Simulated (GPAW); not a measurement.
# SnAs (Fm-3m) in GPAW: phonons with PBEsol+D3

Aim: the phonons of SnAs with PBEsol+D3.

All numbers are computed with GPAW 26.7.0; they aren't measurements. Logs are shortened: lines on timing, memory, paths and dates and some standing lists are left out, and cuts for length are marked. The log counts tension as positive stress, the text compression.

## (1) The structure

Symmetry: Fm-3m, No. 225, cubic system. The conventional cell has a = 5.681 Å, b = 5.681 Å, c = 5.681 Å, α = 90.00°, β = 90.00°, γ = 90.00°. Sn (site symmetry m-3m) is surrounded by 6 As at 2.84 Å. As (site symmetry m-3m) has 6 Sn at 2.84 Å as nearest neighbours.

## (2) Phonons, PBEsol+D3

run.py reads:

```python
import json
import numpy as np
from ase import Atoms
from ase.calculators.mixing import SumCalculator
from ase.constraints import FixSymmetry
from ase.io import write
from ase.optimize import BFGS
from dftd3.ase import DFTD3
from phonopy import Phonopy
from phonopy.structure.atoms import PhonopyAtoms
from gpaw import GPAW, PW, setup_paths

setup_paths.insert(0, '.')

atoms = Atoms(['Sn', 'As'],
              cell=[[0.0, 2.8405, 2.8405],
                    [2.8405, 0.0, 2.8405],
                    [2.8405, 2.8405, 0.0]],
              scaled_positions=[[0.0, 0.0, 0.0],
                                [0.5, 0.5, 0.5]],
              pbc=True)

calc = GPAW(mode=PW(510),
            xc='PBEsol',
            kpts={'size': (8, 8, 8), 'gamma': True},
            occupations={'name': 'fermi-dirac', 'width': 0.05},
            nbands=18,
            convergence={'density': 1e-06, 'eigenstates': 1e-09},
            maxiter=150,
            txt='gpaw.txt')
atoms.calc = SumCalculator([calc, DFTD3(method='pbesol', damping='d3zero')])
atoms.set_constraint(FixSymmetry(atoms))
BFGS(atoms, trajectory='relax.traj', logfile='-').run(fmax=0.005, steps=40)
atoms.set_constraint()
energy = atoms.get_potential_energy()
forces = atoms.get_forces()
stress = atoms.get_stress()
calc.write('gs.gpw')
write('result.traj', atoms)
print('Cell:', atoms.cell.cellpar().round(4))
print(atoms.get_scaled_positions().round(5))

def force_constants(scale):
    unit = PhonopyAtoms(symbols=atoms.get_chemical_symbols(), cell=atoms.cell[:] * scale**(1 / 3),
                        scaled_positions=atoms.get_scaled_positions())
    ph = Phonopy(unit, supercell_matrix=np.diag([1, 1, 1]), primitive_matrix=np.eye(3), symprec=1e-4)
    ph.generate_displacements(distance=0.03)
    forces = []
    for i, sc in enumerate(ph.supercells_with_displacements):
        a = Atoms(sc.symbols, cell=sc.cell, scaled_positions=sc.scaled_positions, pbc=True)
        c = GPAW(mode=PW(510),
                 xc='PBEsol',
                 kpts={'size': (8, 8, 8), 'gamma': True},
                 occupations={'name': 'fermi-dirac', 'width': 0.05},
                 nbands=18,
                 convergence={'density': 1e-06, 'eigenstates': 1e-09},
                 maxiter=150,
                 txt=f'disp-{scale:.3f}-{i:02d}.txt')
        a.calc = SumCalculator([c, DFTD3(method='pbesol', damping='d3zero')])
        f = a.get_forces()
        forces.append(f - f.mean(axis=0))
        print(f'displacement {i}: drift', f.mean(axis=0).round(5), flush=True)
    ph.forces = forces
    ph.produce_force_constants()
    ph.symmetrize_force_constants()
    return ph

qpoints = [[0.0, 0.0, 0.0]]
results = {}
for scale in [1.0]:
    ph = force_constants(scale)
    ph.run_qpoints(qpoints)
    nu = ph.qpoints.frequencies * 33.35641  # THz to cm^-1
    results[f'{scale:.3f}'] = nu.tolist()
    for qp, f in zip(qpoints, nu):
        print(scale, np.round(qp, 4), f.round(2))
json.dump(results, open('phonons.json', 'w'))
```

Potentials or basis: PAW data sets generated in the run's folder for this functional, pw.

Command:

```
$ gpaw-setup -f PBEsol As Sn
$ OMP_NUM_THREADS=1 python run.py
```

gpaw.txt:

```text
__  _  _
 | _ |_)|_||  |
 |__||  | ||/\| - 26.7.0

Input parameters:
  mode=PW(ecut=510.0),
  convergence={'density': 1e-06, 'eigenstates': 1e-09},
  kpts=MonkhorstPack(size=(8, 8, 8), gamma=True),
  maxiter=150,
  nbands=18,
  occupations=Occupations(name='fermi-dirac', width=0.05),
  xc=XC(name='PBEsol')

Diagonalizing LCAO Hamiltonian
Converting LCAO to pw mode

                As

       Sn

Atoms  # Å, Bohr magnetons
|   | symbol |        x |        y |        z |    initial magnetic moments |
|---|--------|----------|----------|----------|-----------------------------|
| 0 |     Sn | 0.000000 | 0.000000 | 0.000000 | ( 0.0000,  0.0000,  0.0000) |
| 1 |     As | 2.840500 | 2.840500 | 2.840500 | ( 0.0000,  0.0000,  0.0000) |

Unit cell  # Å
| periodic |        x |        y |        z |  lengths |    angles |
|----------|----------|----------|----------|----------|-----------|
|      yes | 0.000000 | 2.840500 | 2.840500 | 4.017074 | 60.000000 |
|      yes | 2.840500 | 0.000000 | 2.840500 | 4.017074 | 60.000000 |
|      yes | 2.840500 | 2.840500 | 0.000000 | 4.017074 | 60.000000 |

Number of symmetries: 48
Symmetry operations  # r_c * U_cc + t_c -> r_c
|    | kind |            matrix            |
|----|------|------------------------------|
|  0 |  σ   |  1, 0, 0,  1, 0,-1,  1,-1, 0 |
|  1 |  C2  |  1, 0, 0,  1,-1, 0,  1, 0,-1 |
|  2 |  E   |  1, 0, 0,  0, 1, 0,  0, 0, 1 |
|  3 |  σ   |  1, 0, 0,  0, 0, 1,  0, 1, 0 |
|  4 |  C4  |  1, 0,-1,  1, 0, 0,  1,-1, 0 |
|  5 |  S6  |  1, 0,-1,  1,-1, 0,  1, 0, 0 |
|  6 |  σ   |  1, 0,-1,  0, 1,-1,  0, 0,-1 |
|  7 |  C3  |  1, 0,-1,  0, 0,-1,  0, 1,-1 |
|  8 |  S6  |  1,-1, 0,  1, 0, 0,  1, 0,-1 |
|  9 |  C4  |  1,-1, 0,  1, 0,-1,  1, 0, 0 |
| 10 |  C3  |  1,-1, 0,  0,-1, 1,  0,-1, 0 |
| 11 |  σ   |  1,-1, 0,  0,-1, 0,  0,-1, 1 |
| 12 |  σ   |  0, 1, 0,  1, 0, 0,  0, 0, 1 |
| 13 |  C4  |  0, 1, 0,  0, 1,-1, -1, 1, 0 |
| 14 |  C3  |  0, 1, 0,  0, 0, 1,  1, 0, 0 |
| 15 |  S6  |  0, 1, 0, -1, 1, 0,  0, 1,-1 |
| 16 |  C2  |  0, 1,-1,  1, 0,-1,  0, 0,-1 |
| 17 |  σ   |  0, 1,-1,  0, 1, 0, -1, 1, 0 |
| 18 |  S4  |  0, 1,-1,  0, 0,-1,  1, 0,-1 |
| 19 |  C4  |  0, 1,-1, -1, 1, 0,  0, 1, 0 |
| 20 |  C3  |  0, 0, 1,  1, 0, 0,  0, 1, 0 |
| 21 |  σ   |  0, 0, 1,  0, 1, 0,  1, 0, 0 |
| 22 |  S6  |  0, 0, 1,  0,-1, 1, -1, 0, 1 |
| 23 |  C4  |  0, 0, 1, -1, 0, 1,  0,-1, 1 |
| 24 |  S4  |  0, 0,-1,  1, 0,-1,  0, 1,-1 |
| 25 |  C3  |  0, 0,-1,  0, 1,-1,  1, 0,-1 |
| 26 |  C2  |  0, 0,-1,  0,-1, 0, -1, 0, 0 |
| 27 |  S6  |  0, 0,-1, -1, 0, 0,  0,-1, 0 |
| 28 |  S4  |  0,-1, 1,  1,-1, 0,  0,-1, 0 |
| 29 |  C4  |  0,-1, 1,  0, 0, 1, -1, 0, 1 |
| 30 |  C2  |  0,-1, 1,  0,-1, 0,  1,-1, 0 |
| 31 |  σ   |  0,-1, 1, -1, 0, 1,  0, 0, 1 |
| 32 |  C3  |  0,-1, 0,  1,-1, 0,  0,-1, 1 |
| 33 |  S6  |  0,-1, 0,  0, 0,-1, -1, 0, 0 |
| 34 |  S4  |  0,-1, 0,  0,-1, 1,  1,-1, 0 |
| 35 |  C2  |  0,-1, 0, -1, 0, 0,  0, 0,-1 |
| 36 |  C2  | -1, 1, 0,  0, 1, 0,  0, 1,-1 |
| 37 |  S6  | -1, 1, 0,  0, 1,-1,  0, 1, 0 |
| 38 |  S4  | -1, 1, 0, -1, 0, 1, -1, 0, 0 |
| 39 |  C3  | -1, 1, 0, -1, 0, 0, -1, 0, 1 |
| 40 |  S6  | -1, 0, 1,  0, 0, 1,  0,-1, 1 |
| 41 |  C2  | -1, 0, 1,  0,-1, 1,  0, 0, 1 |
| 42 |  C3  | -1, 0, 1, -1, 1, 0, -1, 0, 0 |
| 43 |  S4  | -1, 0, 1, -1, 0, 0, -1, 1, 0 |
| 44 |  C2  | -1, 0, 0,  0, 0,-1,  0,-1, 0 |
| 45 |  i   | -1, 0, 0,  0,-1, 0,  0, 0,-1 |
| 46 |  σ   | -1, 0, 0, -1, 1, 0, -1, 0, 1 |
| 47 |  C2  | -1, 0, 0, -1, 0, 1, -1, 1, 0 |

BZ-sampling:
  Number of BZ points: 512
  Number of IBZ points: 29

  Monkhorst-Pack size: [8, 8, 8]
  Monkhorst-Pack shift: [0.0625, 0.0625, 0.0625]

K-points  # in reciprocal-cell coordinates
|     |                                coordinates |     weight |
|-----|--------------------------------------------|------------|
|   0 | (  0.00000000,   0.00000000,   0.00000000) | 0.00195312 |
|   1 | (  0.12500000,   0.12500000,   0.00000000) | 0.01171875 |
|   2 | (  0.12500000,   0.12500000,   0.12500000) | 0.01562500 |
|   3 | (  0.25000000,   0.12500000,   0.12500000) | 0.02343750 |
|   4 | (  0.25000000,   0.25000000,   0.00000000) | 0.01171875 |
|   5 | (  0.25000000,   0.25000000,   0.12500000) | 0.04687500 |
|   6 | (  0.25000000,   0.25000000,   0.25000000) | 0.01562500 |
|   7 | (  0.37500000,   0.25000000,  -0.37500000) | 0.04687500 |
|   8 | (  0.37500000,   0.25000000,   0.12500000) | 0.04687500 |
|   9 | (  0.37500000,   0.25000000,   0.25000000) | 0.04687500 |
| ... |                                            |            |
|  28 | (  0.50000000,   0.50000000,   0.50000000) | 0.00781250 |

Plane wave coefficients: 1243
Cutoff: 510.0 eV

Spin-components: 1 (collinear spins)
Bands:           18
Projectors:      11
Spin-degeneracy: 2
Datatype:        complex128

Parallelization:
  kpt:    1
  domain: 1
  band:   1

Density:
  Valence electrons: 19.0
  Components: 1
  Grid points: [21 21 21]
  Charge: 0.0  # |e|

Potential:
  Grid points: [21 21 21]

species:
  Sn:
    name:    Tin
    Z:       50.0
    valence: 14
    core:    36
    charge:  0.0  # [|e|]
    compensation charges:
      type: gauss
      rc: 0.38  # [Å]
      lmax: 2
    cutoffs:
      filter: 2.23  # [Å]
      core: 2.35  # [Å]
    projectors
    | kind |    occ | energy [eV] | rcut [Å] |
    |------|--------|-------------|----------|
    |   5s |  2.000 |     -10.584 |    1.201 |
    |   5p |  2.000 |      -3.711 |    1.270 |
    |   4d | 10.000 |     -25.798 |    1.185 |
    |    s |        |      16.628 |    1.201 |
    |    p |        |      23.501 |    1.270 |
    |    d |        |       1.413 |    1.185 |

    Using partial waves for Sn as LCAO basis

  As:
    name:    Arsenic
    Z:       33.0
    valence: 5
    core:    28
    charge:  0.0  # [|e|]
    compensation charges:
      type: gauss
      rc: 0.33  # [Å]
      lmax: 2
    cutoffs:
      filter: 1.87  # [Å]
      core: 2.96  # [Å]
    projectors
    | kind |    occ | energy [eV] | rcut [Å] |
    |------|--------|-------------|----------|
    |   4s |  2.000 |     -14.495 |    1.058 |
    |   4p |  3.000 |      -5.197 |    1.058 |
    |    s |        |      12.716 |    1.058 |
    |    p |        |      22.014 |    1.058 |
    |    d |        |       0.000 |    1.058 |

    Using partial waves for As as LCAO basis

Reference energy: -229395.346425  # eV

eigensolver:
  PPCG
  Converge bands: occupied
  niter=2

density mixing:
  MSR1-Mixer
  Pratt-step length: 0.05
  Maximum mixing coefficient: 0.75
  Old densities: 10
  SVD Regularization: 0.005
  Good broyden scale: 1.0
  Trust region scale: 1.0
  Backstep threshold: 4.0
  History deletion threshold: 6.0
  Fourier metric: weight=20.0, sigma=0.015

occupation numbers:
  Fermi-Dirac:
    width: 0.0500  # eV

poisson solver:
  ecut: 4080.0  # eV

xc functional:
  name: PBEsol with 2 nearest neighbor stencil

convergence criteria:
- Maximum integral of absolute [dens]ity change: 1e-06 electrons / valence electron
- Maximum integral of absolute [eigenst]ate change: 1e-09 eV^2 / valence electron
- Maximum [total energy] change in last 3 cyles: 0.0005 eV / valence electron
maximum number of iterations: 150

SCF iterations
|iter     | |      energy | eigst |  dens |
|---------|-|-------------|-------|-------|
|iter:   1| |   -9.789126 | -0.11 |       |
|iter:   2| |   -9.771907 | -2.62 | -1.38 |
|iter:   3| |   -9.704537 | -2.47 | -1.42 |
|iter:   4| |   -9.704675 | -4.02 | -2.04 |
|iter:   5| |   -9.704732c| -4.69 | -2.58 |
|iter:   6| |   -9.704740c| -6.20 | -3.40 |
|iter:   7| |   -9.704741c| -7.42 | -4.16 |
|iter:   8| |   -9.704741c| -8.51 | -4.83 |
|iter:   9| |   -9.704741c| -9.39c| -5.96 |
|iter:  10| |   -9.704741c| -9.97c| -6.64c|

Converged in 10 steps
Energy contributions relative to reference atoms: (reference = -229395.346425)

Energy contributions:
  Kinetic:          15.841773
  Coulomb:         -14.414138
  Zero:             -0.038343
  External:          0.000000
  Xc:              -11.089113
  Entropy:          -0.009840
  Spinorbit:         0.000000
  ----------------------------
  Free energy:      -9.709661
  Extrapolated:     -9.704741

dipole moment: (-19.205120, -19.205120, -19.205120)  # |e|*Ang

Fermi level: 7.302
Eigenvalues  # (at kpt = [0.000, 0.000, 0.000])
| band index |      eig [eV] | occ [0-2] |
|------------|---------------|-----------|
|          0 |       -14.090 |     2.000 |
|        ... |               |           |
|          2 |       -14.077 |     2.000 |
|          3 |       -14.077 |     2.000 |
|          4 |       -14.077 |     2.000 |
|          5 |        -5.959 |     2.000 |
|          6 |         4.892 |     2.000 |
|          7 |         6.279 |     2.000 |
[... 8 lines left out ...]
|         16 |        15.375 |     0.000 |
|         17 |        16.352 |     0.000 |

No gap
No difference between direct/indirect transitions

Forces  # eV/Ang
|        x |        y |        z |
|----------|----------|----------|
| -0.00000 | -0.00000 | -0.00000 |  # Sn   0
|  0.00000 |  0.00000 |  0.00000 |  # As   1

Stress tensor  # eV/Ang^3
|         x |         y |         z |
|-----------|-----------|-----------|
| -0.005691 |  0.000000 | -0.000000 |
|  0.000000 | -0.005691 | -0.000000 |
| -0.000000 | -0.000000 | -0.005691 |

# Writing to gs.gpw (mode='')
```

Run time: 2.7 min. Hardware: 1 thread of Arm Neoverse N1, shared host; peak memory 0.28 GiB.

Results:

| Property | Result |
| --- | --- |
| Free energy | -10.0981 eV |
| Pressure after relaxing | -0.4 GPa |
| Band gap on the k mesh | none (metal or under the smearing width) |
| Highest phonon frequency at Γ | 99 cm⁻¹ |
| Dispersion energy per atom | -0.194 eV |

Final structure:
```
CELL_PARAMETERS angstrom
0.00000 2.84050 2.84050
2.84050 0.00000 2.84050
2.84050 2.84050 0.00000
ATOMIC_POSITIONS crystal
Sn 0.00000 0.00000 0.00000
As 0.50000 0.50000 0.50000
```

Phonon frequencies in cm⁻¹ (negative: imaginary):
| q point | frequencies |
| --- | --- |
| (0.000, 0.000, 0.000) | 0 0 0 99 99 99 |

Caveat: the cutoff is short for stress and forces, so pressures can be off by a GPa or more; pairwise dispersion overbinds metals, which lowers pressure and volume.
